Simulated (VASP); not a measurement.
YS:

```
Y S
1.0
     0.00000    2.76250    2.76250
     2.76250    0.00000    2.76250
     2.76250    2.76250    0.00000
Y S
1 1
Direct
  0.50000 0.50000 0.50000
  0.00000 0.00000 0.00000
```

The cell comes from a database or a generator and needn't be the stable form of this composition.

* Program: VASP 6.6.1
* Task: relaxation of cell and atoms
* Functional: PBE
* Dispersion: D3(BJ)
* Potentials or basis: VASP PAW PBE potentials, release 64 (Y_sv, S)
* Cutoff: 600 eV
* k mesh: 18 × 18 × 18
* Occupations: gaussian, width 0.1 eV
* Spin: no spin polarisation

At the start: pressure -3.0 GPa; volume 21.08 Å³/atom.

Problem. Where does the relaxation end?

Solution. Over 3 steps the energy falls by 6.5 meV/atom and the volume is 20.42 Å³/atom (-3.2 %); space group Fm-3m (No. 225, to 0.05 Å).

Step by step:
```
step  energy change (eV)  largest force (eV/Å)  pressure (GPa)  volume (Å³)
   1              0.0000                0.0000           -3.03        42.16
   2             -0.0040                0.0000            2.79        39.78
   3             -0.0130                0.0000            0.00        40.83
```

Final structure:
```yaml
crystal:
  lattice:
    - [0.00000, 2.73316, 2.73316]
    - [2.73316, 0.00000, 2.73316]
    - [2.73316, 2.73316, 0.00000]
  atoms:
    - { symbol: Y, position: [0.50000, 0.50000, 0.50000] }
    - { symbol: S, position: [0.00000, 0.00000, 0.00000] }
```

Caveat: pairwise dispersion overbinds metals, which lowers pressure and volume.

Cost: the PBE+D3(BJ) cell relaxation behind this (2 atoms in its input) took 3.5 min (wall time) on one MPI rank of Intel Xeon Platinum 8259CL (Skylake/Cascade Lake). Command: `mpirun -np 1 vasp_std > vasp.out`. The host was shared with other jobs.
